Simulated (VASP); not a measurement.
PtSeS:

```
Pt Se S
1.0
     3.68248    0.00000    0.00000
    -1.84124    3.18912    0.00000
     0.00000    0.00000    5.42638
Pt Se S
1 1 1
Direct
  0.33333 0.66667 0.00807
  0.00000 0.00000 0.76167
  0.66667 0.33333 0.23026
```

The cell comes from a database or a generator and needn't be the stable form of this composition.

| Item | Value |
| --- | --- |
| Program | VASP 6.6.1 |
| Task | single point |
| Functional | PBE |
| Potentials or basis | VASP PAW PBE potentials, release 64 (Pt, Se, S) |
| Cutoff | 520 eV |
| k mesh | 8 × 8 × 5 |
| Occupations | fermi-dirac, width 0.05 eV |
| Spin | no spin polarisation |

On this cell: pressure -0.8 GPa; largest force 0.194 eV/Å; band gap on the k mesh 0.54 eV, indirect (least direct gap 0.84 eV).

The same run follows on a disturbed copy (atoms moved at random, drawn with an rms of 0.05 Å):

```xyz
3
Lattice="3.6825 0.0000 0.0000 -1.8412 3.1891 0.0000 0.0000 0.0000 5.4264" Properties=species:S:1:pos:R:3 pbc="T T T"
Pt    0.0123    2.0968    0.0258
Se    0.0037   -0.0031    4.1299
S     1.8363    1.0431    1.2135
```

**Question.** What does the disturbed cell give?

**Answer.** The energy moves by +0.4 meV/atom; pressure 0.2 GPa; largest force 0.329 eV/Å; band gap on the k mesh 0.58 eV, indirect (least direct gap 0.81 eV).

Forces in eV/Å, atoms in the order of the input:
```
Pt  -0.182  0.273 -0.014
Se   0.057 -0.222  0.011
S    0.125 -0.051  0.004
```

Stress tensor (GPa, compression positive):
```
-0.29 -0.06  0.18
-0.06  0.33  0.56
 0.18  0.56  0.68
```

Caveats: spin-orbit coupling is left out, which moves the levels of the heavy elements; an odd mesh through Γ misses points on the zone boundary, where band edges often lie; this functional lacks dispersion, which binds the layers, so the pressure and a relaxed spacing across them are unreliable (some runs).

Run times: of two timed runs behind this (PBE single point; inputs of 3 atoms), the shorter took 22 s of wall time and the longer 69 s, on one MPI rank of Intel Xeon 6975P-C (Granite Rapids). Launch command: `mpirun -np 1 vasp_std > vasp.out`. The hosts were shared with other jobs.
